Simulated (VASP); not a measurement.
# BaTe (Fm-3m) in VASP: settings compared

One crystal, BaTe, is run at these levels: PBEsol, r2SCAN; tasks: single point.

Everything below comes from runs of VASP 6.6.1. Logs are shortened: lines on timing, memory, paths and dates and some standing lists are left out, and cuts for length are marked.

## Step 1: The undisturbed crystal

Symmetry: Fm-3m, No. 225, cubic system. Conventional cell: a = 6.943 Å, b = 6.943 Å, c = 6.943 Å, α = 90.00°, β = 90.00°, γ = 90.00°. Ba (site symmetry m-3m) is surrounded by 6 Te at 3.47 Å. Around Te (site symmetry m-3m) lie 6 Ba at 3.47 Å.

## Step 2: Single point, PBEsol (all atoms moved at random, cell strained at random)

Input file INCAR:

```
SYSTEM = BaTe
PREC = Accurate ; ENCUT = 520
EDIFF = 1E-6 ; ISMEAR = 0
SIGMA = 0.02 ; LREAL = .False.
LASPH = .True. ; NELM = 100
ALGO = Fast ; ISIF = 2
LWAVE = .False. ; LCHARG = .True.
GGA = PS ; LELF = .True.
LVHAR = .True. ; NBANDS = 15
```

Input file KPOINTS:

```
Automatic mesh
0
Gamma
  8 8 8
  0 0 0
```

Input file POSCAR:

```
BaTe
1.0
    0.0123442000      3.4893507000      3.4374505000
    3.5246442000     -0.0244156000      3.4742103000
    3.5017972000      3.5032635000     -0.0015686000
Ba Te
1 1
Direct
   -0.0249545455      0.0617052786     -0.0067727273
    0.5249545455      0.4382947214      0.5067727273
```

Potentials or basis: VASP PAW PBE potentials, release 64 (Ba_sv, Te).

On the command line:

```sh
> cat potpaw_PBE.64/Ba_sv/POTCAR potpaw_PBE.64/Te/POTCAR > POTCAR
> mpirun -np 1 vasp_std > vasp.out
```

OUTCAR:

```text
SYSTEM = BaTe
   PREC = Accurate
   ENCUT = 520
   EDIFF = 1E-6
   ISMEAR = 0
   LREAL = .False.
   LASPH = .True.
   NELM = 100
   ISIF = 2
   GGA = PS

 ion  position               nearest neighbor table
   1  0.975  0.062  0.993-   2 3.14   2 3.23   2 3.31   2 3.74   2 3.76   2 3.91
   2  0.525  0.438  0.507-   1 3.14   1 3.23   1 3.31   1 3.74   1 3.76   1 3.91

  LATTYP: Found a triclinic cell.
 ALAT       =     4.8993191543
 B/A-ratio  =     2.4534194479
 C/A-ratio  =     1.0110233942
 COS(alpha) =     0.0000201038
 COS(beta)  =     0.5057494914
 COS(gamma) =     0.8119150663

  Lattice vectors:

 A1 = (  -3.4894530000,  -0.0139128000,   3.4390191000)
 A2 = (  -6.9894088000,   6.9892042000,   6.8397098000)
 A3 = (  -3.5017972000,  -3.5032635000,   0.0015686000)

Analysis of symmetry for initial positions (statically):
=====================================================================
 Subroutine PRICEL returns:
 Original cell was already a primitive cell.

 Routine SETGRP: Setting up the symmetry group for a
 triclinic supercell.

 Subroutine GETGRP returns: Found  1 space group operations
 (whereof  1 operations were pure point group operations)
 out of a pool of  2 trial point group operations.

The static configuration has the point symmetry C_1 .

Analysis of symmetry for dynamics (positions and initial velocities):
=====================================================================
 Subroutine PRICEL returns:
 Original cell was already a primitive cell.

 Routine SETGRP: Setting up the symmetry group for a
 triclinic supercell.

 Subroutine GETGRP returns: Found  1 space group operations
 (whereof  1 operations were pure point group operations)
 out of a pool of  2 trial point group operations.

The dynamic configuration has the point symmetry C_1 .

 Subroutine INISYM returns: Found  1 space group operations
 (whereof  1 operations are pure point group operations),
 and found     1 'primitive' translations

----------------------------------------------------------------------------------------

                                     Primitive cell

  volume of cell :      85.0591

  direct lattice vectors                    reciprocal lattice vectors
     0.012344200  3.489350700  3.437450500    -0.143089131  0.143094689  0.146171928
     3.524644200 -0.024415600  3.474210300     0.141639932 -0.141516555  0.143144594
     3.501797200  3.503263500 -0.001568600     0.143508012  0.141935436 -0.144593793

  length of vectors
     4.898141140  4.949126192  4.953326280     0.249633375  0.246128382  0.248289313

  position of ions in fractional coordinates (direct lattice)
     0.975045454  0.061705279  0.993227273
     0.524954546  0.438294721  0.506772727

  ion indices of the primitive-cell ions
   primitive index   ion index
                 1           1
                 2           2

----------------------------------------------------------------------------------------

 KPOINTS: Automatic mesh

Automatic generation of k-mesh.
 Grid dimensions read from file:
 generate k-points for:    8    8    8

 Generating k-lattice:

  Cartesian coordinates                     Fractional coordinates (reciprocal lattice)
    -0.017886141  0.017886836  0.018271491     0.125000000  0.000000000  0.000000000
     0.017704991 -0.017689569  0.017893074     0.000000000  0.125000000  0.000000000
     0.017938502  0.017741930 -0.018074224     0.000000000  0.000000000  0.125000000

  Length of vectors
     0.031204172  0.030766048  0.031036164

  Shift w.r.t. Gamma in fractional coordinates (k-lattice)
     0.000000000  0.000000000  0.000000000

 Subroutine IBZKPT returns following result:
 ===========================================

 Found    260 irreducible k-points:

 Following reciprocal coordinates:
            Coordinates               Weight
  0.000000  0.000000  0.000000      1.000000
  0.125000  0.000000 -0.000000      2.000000
  0.250000  0.000000 -0.000000      2.000000
  0.375000  0.000000 -0.000000      2.000000
  0.500000  0.000000 -0.000000      1.000000
  0.000000  0.125000  0.000000      2.000000
[... 16 lines left out ...]
  0.125000  0.375000 -0.000000      2.000000
  0.250000  0.375000  0.000000      2.000000
 [... further k-points ...]
   k-points           NKPTS =    260   k-points in BZ     NKDIM =    260   number of bands    NBANDS=     15
   number of dos      NEDOS =    301   number of ions     NIONS =      2
   total plane-waves  NPLWV =  57600
   dimension x,y,z NGX =    36 NGY =   40 NGZ =   40
   dimension x,y,z NGXF=    72 NGYF=   80 NGZF=   80
   ions per type =               1   1
   NGX,Y,Z   is equivalent  to a cutoff of  12.22, 13.44, 13.42 a.u.
   NGXF,Y,Z  is equivalent  to a cutoff of  24.44, 26.87, 26.85 a.u.
 SYSTEM =  BaTe
   PREC   = accura    normal or accurate (medium, high low for compatibility)
   ISTART =      0    job   : 0-new  1-cont  2-samecut
   ICHARG =      2    charge: 1-file 2-atom 10-const
   ISPIN  =      1    spin polarized calculation?
   LNONCOLLINEAR =      F non collinear calculations
   LSORBIT =      F    spin-orbit coupling
   LASPH  =      T    aspherical Exc in radial PAW
   ENCUT  =  520.0 eV  38.22 Ry    6.18 a.u.   9.11  9.20  9.21*2*pi/ulx,y,z
   NELM   =    100;   NELMIN=  2; NELMDL= -5     # of ELM steps
   EDIFF  = 0.1E-05   stopping-criterion for ELM
   LREAL  =      F    real-space projection
   EDIFFG = 0.1E-04   stopping-criterion for IOM
   NSW    =      0    number of steps for IOM
   IBRION =     -1    ionic relax: 0-MD 1-quasi-New 2-CG
   NFREE  =      0    steps in history (QN), initial steepest desc. (CG)
   ISIF   =      2    stress and relaxation
   ISYM   =      2    0-nonsym 1-usesym 2-fastsym
   POTIM  = 0.5000    time-step for ionic-motion
   TEBEG  =    0.0;   TEEND  =   0.0 temperature during run
   PSTRESS=    0.0 pullay stress
   NELECT =      16.0000    total number of electrons
   NUPDOWN=      -1.0000    fix difference up-down
   EMIN   =  10.00;   EMAX   =-10.00  energy-range for DOS
   EFERMI =   0.00;   METHOD = LEGACY
   ISMEAR =     0;   SIGMA  =   0.02  broadening in eV -4-tet -1-fermi 0-gaus
   EFERMI_NEDOS =   21; number of points for ismear=-14 and -15
   IALGO  =     68    algorithm
   IMIX   =      4    mixing-type and parameters
     AMIX     =   0.40;   BMIX     =  1.00
     AMIX_MAG =   1.60;   BMIX_MAG =  1.00
  volume/ion in A,a.u.               =      42.53       287.00
  Fermi-wavevector in a.u.,A,eV,Ry     =   0.938011  1.772583 11.971281  0.879864
  Thomas-Fermi vector in A             =   2.065180
   LORBIT       =      0    0 simple, 1 ext, 2 COOP (PROOUT), +10 PAW based schemes
   GGA     = PS    functional components
   LHFCALC =     F    Hartree Fock is set to
   AEXX    =    0.0000 exact exchange contribution
   IVDW    =     0    specifies the selected vdW correction
   LEPSILON=     F    determine dielectric tensor
   LRPA    =     F    only Hartree local field effects (RPA)
 non-spin polarized calculation
 RMM-DIIS sequential band-by-band and
 Gauss-broadening in eV      SIGMA  =   0.02
  energy-cutoff  :      520.00
  volume of cell :       85.06
 maximum number of plane-waves:      2312
   NGX = 19   NGY = 19   NGZ = 19

 number of electron      16.0000000 magnetization

 Free energy of the ion-electron system (eV)
  ---------------------------------------------------
  ext. energy  EPLUGINS =         0.00000000
  ---------------------------------------------------
  free energy    TOTEN  =        -8.88310948 eV

  energy without entropy =       -8.88310948  energy(sigma->0) =       -8.88310948

 E-fermi :   2.0588     XC(G=0):  -8.4081

 val. band max:        1.8927306749   @ k =   0.0000   0.0000   0.0000
 cond. band min:       3.9819220163   @ k =  -0.0000   0.5000   0.5000
 fundamental gap:      2.0891913414
 Fermi energy:         2.0588278952

 k-point     1 :       0.0000    0.0000    0.0000
  band No.  band energies     occupation
      1     -24.7028      2.00000
      2      -9.9447      2.00000
      3      -9.8875      2.00000
      4      -9.8647      2.00000
      5      -7.3661      2.00000
      6       1.8311      2.00000
      7       1.8524      2.00000
      8       1.8927      2.00000
      9       4.9103      0.00000
     10       5.0958      0.00000
     11       5.3233      0.00000
     12       5.7234      0.00000
     13       6.1028      0.00000
     14       6.3138      0.00000
     15       8.7882      0.00000

 k-point     2 :       0.1250    0.0000   -0.0000
  band No.  band energies     occupation
      1     -24.7003      2.00000
      2     -10.0226      2.00000
      3      -9.8962      2.00000
      4      -9.8718      2.00000
      5      -7.2396      2.00000
      6       1.3501      2.00000
      7       1.7234      2.00000
      8       1.8768      2.00000
      9       5.0140      0.00000
     10       5.1837      0.00000
     11       5.3254      0.00000
     12       5.8297      0.00000
     13       6.6644      0.00000
     14       7.0347      0.00000
     15       9.3150      0.00000

 k-point     3 :       0.2500    0.0000   -0.0000
  band No.  band energies     occupation
      1     -24.6944      2.00000
      2     -10.2055      2.00000
      3      -9.9064      2.00000
      4      -9.8793      2.00000
      5      -6.9560      2.00000
      6       0.6589      2.00000
      7       1.4304      2.00000
      8       1.6045      2.00000
      9       4.9674      0.00000
     10       5.5815      0.00000
     11       5.7465      0.00000
     12       6.8950      0.00000
     13       7.7424      0.00000
     14       8.1262      0.00000
     15      10.3180      0.00000
[... 343 lines left out ...]
 k-point    23 :       0.1250    0.3750   -0.0000
  band No.  band energies     occupation
      1     -24.6911      2.00000
      2     -10.2361      2.00000
      3      -9.9351      2.00000
      4      -9.8971      2.00000
      5      -6.8564      2.00000
      6       0.3216      2.00000
      7       1.1244      2.00000
      8       1.2886      2.00000
      9       5.2081      0.00000
     10       6.4976      0.00000
     11       6.6675      0.00000
     12       7.4173      0.00000
     13       7.8979      0.00000
     14       8.9431      0.00000
     15      10.1700      0.00000

 k-point    24 :       0.2500    0.3750    0.0000
  band No.  band energies     occupation
      1     -24.6883      2.00000
      2     -10.1899      2.00000
      3      -9.9848      2.00000
      4      -9.9298      2.00000
      5      -6.9384      2.00000
      6       0.5608      2.00000
      7       1.3149      2.00000
      8       1.5672      2.00000
      9       4.5691      0.00000
     10       6.3926      0.00000
     11       6.6162      0.00000
     12       7.4605      0.00000
     13       7.6663      0.00000
     14       9.2131      0.00000
     15       9.7177      0.00000

 [... further k-points ...]

------------------------ aborting loop because EDIFF is reached ----------------------------------------

  FORCE on cell =-STRESS in cart. coord.  units (eV):
  Direction    XX          YY          ZZ          XY          YZ          ZX
  --------------------------------------------------------------------------------------
  -------------------------------------------------------------------------------------
  Total        1.9028945      0.1618236      1.0253676      0.3791923      0.2899013     -0.5257967
  in kB       35.8430038      3.0481169     19.3138681      7.1424832      5.4605934     -9.9039302
  external PRESSURE =      19.4016630 kB  Pullay stress =       0.0000000 kB

 VOLUME and BASIS-vectors are now :
 -----------------------------------------------------------------------------
  energy-cutoff  :      520.00
  volume of cell :       85.06
      direct lattice vectors                 reciprocal lattice vectors
     0.012344200  3.489350700  3.437450500    -0.143089131  0.143094689  0.146171928
     3.524644200 -0.024415600  3.474210300     0.141639932 -0.141516555  0.143144594
     3.501797200  3.503263500 -0.001568600     0.143508012  0.141935436 -0.144593793

 POSITION                                       TOTAL-FORCE (eV/Angst)
 -----------------------------------------------------------------------------------
      3.70761      6.88031      3.56449        -1.011816      0.384091     -0.635711
      3.32593      3.59641      3.32644         1.011816     -0.384091      0.635711
 -----------------------------------------------------------------------------------
    total drift:                                0.001310     -0.000633      0.000792

  FREE ENERGIE OF THE ION-ELECTRON SYSTEM (eV)
  ---------------------------------------------------
  free  energy   TOTEN  =        -8.8831094823 eV

  energy  without entropy=       -8.8831094823  energy(sigma->0) =       -8.88310948
```

It took 6.9 min on 1 thread of Intel Xeon Platinum 8259CL at 2.50GHz (Skylake/Cascade Lake), shared host; peak memory 0.51 GiB.

Results:

| Property | Result |
| --- | --- |
| Free energy | -8.8831 eV |
| Pressure | 1.9 GPa |
| Largest force | 1.255 eV/Å |
| Band gap on the k mesh | 2.09 eV, indirect (least direct gap 2.19 eV) |

Forces on the atoms (eV/Å):
```
Ba  -1.012  0.384 -0.636
Te   1.012 -0.384  0.636
```

Stress tensor (GPa, compression positive):
```
 3.58  0.71 -0.99
 0.71  0.30  0.55
-0.99  0.55  1.93
```

Caveat: the PAW data sets were made with another functional, which shifts forces and pressure a little; spin-orbit coupling is left out, which moves the levels of the heavy elements. A k mesh can miss the band edges.

## Step 3: Single point, r2SCAN (functional r2SCAN, strained and moved within the space group)

Input file POSCAR:

```
BaTe
1.0
    0.0000000000      3.3256025000      3.3256025000
    3.3256025000      0.0000000000      3.3256025000
    3.3256025000      3.3256025000      0.0000000000
Ba Te
1 1
Direct
    0.0000000000      0.0000000000      0.0000000000
    0.5000000000      0.5000000000      0.5000000000
```

Input file INCAR.step1:

```
ALGO = Normal ; EDIFF = 1E-4
ENCUT = 520 ; GGA = PE
ISMEAR = 0 ; LASPH = T
LCHARG = F ; LREAL = F
LWAVE = T ; NBANDS = 15
NELM = 100 ; PREC = Accurate
SIGMA = 0.02
```

Input file INCAR.step2:

```
ALGO = Normal ; EDIFF = 1E-6
ENCUT = 520 ; ISIF = 2
ISMEAR = 0 ; ISTART = 1
LASPH = T ; LCHARG = F
LMIXTAU = T ; LREAL = F
LWAVE = F ; METAGGA = R2SCAN
NBANDS = 15 ; NELM = 100
PREC = Accurate ; SIGMA = 0.02
```

Input file KPOINTS:

```
k-points
0
Gamma
  8 8 8
```

Potentials or basis: VASP PAW PBE potentials, release 64 (Ba_sv, Te).

On the command line:

```sh
> cat potpaw_PBE.64/Ba_sv/POTCAR potpaw_PBE.64/Te/POTCAR > POTCAR
> cp INCAR.step1 INCAR
> mpirun -np 1 vasp_std > vasp.out
> cp INCAR.step2 INCAR
> mpirun -np 1 vasp_std > vasp.out
```

Run time: 2.2 min. Hardware: 1 thread of Intel Xeon Platinum 8259CL at 2.50GHz (Skylake/Cascade Lake), shared host; peak memory 0.23 GiB.

The run converged. Its results:

| Quantity | Value |
| --- | --- |
| Free energy | -55.6727 eV |
| Pressure | 8.8 GPa |
| Band gap on the k mesh | 1.47 eV, indirect (least direct gap 1.83 eV) |

Levels at points of the mesh, in eV from the valence-band top:
| k point | band 4 | band 5 | band 6 | band 7 | band 8 | band 9 | band 10 | band 11 | band 12 | band 13 |
| --- | --- | --- | --- | --- | --- | --- | --- | --- | --- | --- |
| (0.00, 0.00, 0.00) | -12.22 | -10.21 | 0.00 | 0.00 | 0.00 | 3.19 | 3.19 | 3.19 | 4.04 | 4.04 |
| (0.50, 0.00, 0.00) | -12.24 | -8.85 | -2.68 | -1.49 | -1.49 | 4.86 | 5.64 | 5.71 | 5.71 | 7.85 |
| (0.50, 0.50, 0.00) | -12.38 | -9.96 | -1.14 | -0.36 | -0.36 | 1.47 | 5.15 | 6.12 | 6.79 | 6.79 |

Caveat: the PAW data sets were made with another functional, which shifts forces and pressure a little; spin-orbit coupling is left out, which moves the levels of the heavy elements.

## Step 4: Single point, PBEsol (one atom moved)

Input file INCAR:

```
PREC = Accurate ; ENCUT = 520
EDIFF = 1E-7 ; ISMEAR = 0
SIGMA = 0.02 ; LREAL = F
LASPH = T ; NELM = 100
ALGO = Normal ; ISIF = 2
LWAVE = F ; LCHARG = F
GGA = PS ; NBANDS = 15
```

Input file KPOINTS:

```
regular mesh
0
Gamma
  8 8 8
```

Input file POSCAR:

```
BaTe
1.0
    0.0000000000      3.4100000000      3.4100000000
    3.4100000000      0.0000000000      3.4100000000
    3.4100000000      3.4100000000      0.0000000000
Ba Te
1 1
Direct
    0.0000000000      0.0000000000      0.0000000000
    0.5131964809      0.4868035191      0.5131964809
```

On the command line:

```sh
> cat potpaw_PBE.64/Ba_sv/POTCAR potpaw_PBE.64/Te/POTCAR > POTCAR
> mpirun -np 1 vasp_std > vasp.out
```

Wall time 68 s (1 thread of Intel Xeon Platinum 8259CL at 2.50GHz (Skylake/Cascade Lake), shared host); peak memory 0.25 GiB.

The run converged. Its results:

- Free energy: -9.1431 eV
- Pressure: 2.4 GPa
- Largest force: 0.266 eV/Å
- Band gap on the k mesh: 1.25 eV, indirect (least direct gap 1.62 eV)

Forces on the atoms (eV/Å):
```
Ba   0.000  0.266  0.000
Te   0.000 -0.266  0.000
```

Stress tensor (GPa, compression positive):
```
2.32 0.00 0.00
0.00 2.69 0.00
0.00 0.00 2.32
```

Levels at points of the mesh, in eV from the valence-band top:
| k point | band 6 | band 7 | band 8 | band 9 | band 10 | band 11 |
| --- | --- | --- | --- | --- | --- | --- |
| (0.00, 0.00, 0.00) | 0.00 | 0.00 | 0.00 | 2.82 | 2.83 | 2.83 |
| (0.50, 0.00, 0.00) | -2.50 | -1.30 | -1.30 | 4.18 | 4.89 | 5.01 |
| (0.50, 0.50, 0.00) | -1.16 | -0.40 | -0.37 | 1.29 | 4.56 | 4.89 |
| (0.50, 0.00, 0.50) | -1.15 | -0.37 | -0.37 | 1.25 | 4.55 | 4.90 |

Caveat: the PAW data sets were made with another functional, which shifts forces and pressure a little; spin-orbit coupling is left out, which moves the levels of the heavy elements.

## Step 5: The runs side by side

```csv
level,cell,gap on the mesh (eV),pressure (GPa),largest force (eV/Å)
PBEsol,"all atoms moved at random, cell strained at random",2.09,1.9,1.26
r2SCAN,"functional r2SCAN, strained and moved within the space group",1.47,8.8,-
PBEsol,one atom moved,1.25,2.4,0.27
```

Alike in all rows: task single point; potentials or basis VASP PAW PBE potentials, release 64 (Ba_sv, Te); no spin polarisation; k mesh 8 × 8 × 8; cutoff (eV) 520; smearing gaussian 0.02 eV.

Caveats: the PAW data sets were made with another functional, which shifts forces and pressure a little; spin-orbit coupling is left out, which moves the levels of the heavy elements.

Total energies depend on the potentials used, so only differences within one code and one set of settings carry meaning.
